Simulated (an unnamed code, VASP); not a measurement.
SnTe: VASP beside the unnamed code

INCAR

```
SYSTEM = SnTe
  ALGO = Normal
  EDIFF = 1E-7
  ENCUT = 520
  GGA = PE
  ISIF = 2
  ISMEAR = 0
  LASPH = .TRUE.
  LCHARG = .FALSE.
  LREAL = .FALSE.
  LWAVE = .FALSE.
  NBANDS = 28
  NELM = 100
  PREC = Accurate
  SIGMA = 0.02
```

File KPOINTS:

```
k-points
0
G
  4 6 6
  0 0 0
```

File POSCAR:

```
SnTe
1.0
   11.6399647854      0.0000000000      0.0000000000
    0.0000000000      3.2688377235      3.4617258109
    0.0000000000     -3.2688377235      3.4617258109
Sn Te
2 2
Direct
    0.1500407230      0.2346708897      0.7346708897
    0.8499592770      0.7346708897      0.2346708897
    0.0887398157      0.7893291103      0.2893291103
    0.9112601843      0.2893291103      0.7893291103
```

Input for the unnamed code:

```yaml
crystal:
  lattice:
    - [11.6399647854, 0.0, 0.0]
    - [0.0, 3.2688377235, 3.4617258109]
    - [0.0, -3.2688377235, 3.4617258109]
  atoms:
    - { symbol: Sn, position: [0.150040723, 0.2346708897, 0.7346708897] }
    - { symbol: Sn, position: [0.849959277, 0.7346708897, 0.2346708897] }
    - { symbol: Te, position: [0.0887398157, 0.7893291103, 0.2893291103] }
    - { symbol: Te, position: [0.9112601843, 0.2893291103, 0.7893291103] }
basis:
  ecutwfc: 420
kpoints:
  mp_grid: { grid: [4, 6, 6] }
hamiltonian:
  xc: pbe
scf:
  occupations: { method: gaussian, width: 0.02 }
output:
  forces: true
  stress: true
  eigenvalues: true
  populations: true
```

Alike in both runs: task single point; functional PBE; k mesh 4 × 6 × 6; occupations gaussian, width 0.02 eV; no spin polarisation.

|  | VASP | unnamed code |
| --- | --- | --- |
| version | VASP 6.6.1 | unnamed code |
| potentials or method | VASP PAW PBE potentials, release 64 (Sn_d, Te) | scalar-relativistic, plane waves, PAW |
| plane-wave cutoff (eV) | 520 | 420 |
| valence electrons in the cell | 40 | 60 |

The unnamed code gave:

| Quantity | Value |
| --- | --- |
| gap on the k mesh at the Fermi level (eV) | 1.28 |
| least direct gap on the mesh (eV) | 1.34 |
| rms of the force components (eV/Å) | 0.490 |

Problem. Estimate VASP's values.

Solution. gap on the k mesh at the Fermi level (eV): 1.28; least direct gap on the mesh (eV): 1.33; rms of the force components (eV/Å): 0.494.

Atom by atom the forces differ by 0.008 eV/Å (rms over components). The two sets of potentials don't hold the same shells in valence.

Caveats: spin-orbit coupling is left out, which moves the levels of the heavy elements.

Time and hardware:

|  | VASP | unnamed code |
| --- | --- | --- |
| wall time | not given | 74 s |
| run on | 1 core | 1 thread |
| processor | Intel Xeon Platinum 8559C (Emerald Rapids) | not recorded |
| launch command | `mpirun -np 1 vasp_std > vasp.out` | `dft run input.yaml --threads 1 --pin off --max-ram 1331MiB --backend cpu --events-out ev --progress --plain --runs-dir out` |

Each run was timed once on a shared host, so it is rough. A run may also have computed things that aren't shown. The unnamed code was a development build. These times show the scale of the cost.
